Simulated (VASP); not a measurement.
Crystal: TiSb2.

```
Ti Sb
1.0
    -3.33000    3.33000    2.90900
     3.33000   -3.33000    2.90900
     3.33000    3.33000   -2.90900
Ti Sb
2 4
Cartesian
  0.0000 0.0000 1.4545
  0.0000 0.0000 4.3635
  1.0094 4.3394 0.0000
  2.3206 1.0094 0.0000
  2.3206 -1.0094 2.9090
  1.0094 2.3206 2.9090
```

```yaml
Program: VASP 6.6.1
Task: relaxation of cell and atoms
Functional: PBEsol
Potentials_or_basis: VASP PAW PBE potentials, release 64 (Ti_sv, Sb)
Cutoff: 600 eV
k_mesh: 8 × 8 × 8
Occupations: methfessel-paxton, width 0.1 eV
Spin: no spin polarisation
```

At the start: pressure -2.1 GPa; volume 21.51 Å³/atom.

**Question.** Where does the relaxation end?

**Answer.** Over 5 steps the energy falls by 5.2 meV/atom and the volume is 20.98 Å³/atom (-2.4 %); space group I4/mcm (No. 140, to 0.05 Å).

The path:
```tsv
step	energy change (eV)	largest force (eV/Å)	pressure (GPa)	volume (Å³)
1	0.0000	0.1854	-2.13	129.03
2	-0.0161	0.1024	1.89	123.75
3	-0.0261	0.1358	0.28	125.73
4	-0.0310	0.0282	0.07	125.85
5	-0.0313	0.0037	0.02	125.89
```

Final structure:
```
Ti Sb
1.0
    -3.31867    3.31867    2.85767
     3.31867   -3.31867    2.85767
     3.31867    3.31867   -2.85767
Ti Sb
2 4
Direct
  0.25000 0.25000 0.00000
  0.75000 0.75000 0.00000
  0.65312 0.15312 0.80623
  0.15312 0.34688 0.50000
  0.34688 0.84688 0.19377
  0.84688 0.65312 0.50000
```

Caveat: the PAW data sets were made with another functional, which shifts forces and pressure a little.

Timing: the PBEsol cell relaxation behind this (6 atoms in its input) needed 4.3 min (wall time) on 2 MPI ranks of Intel Xeon 6975P-C (Granite Rapids). Command: `mpirun -np 2 vasp_std > vasp.out`. The host was shared with other jobs.
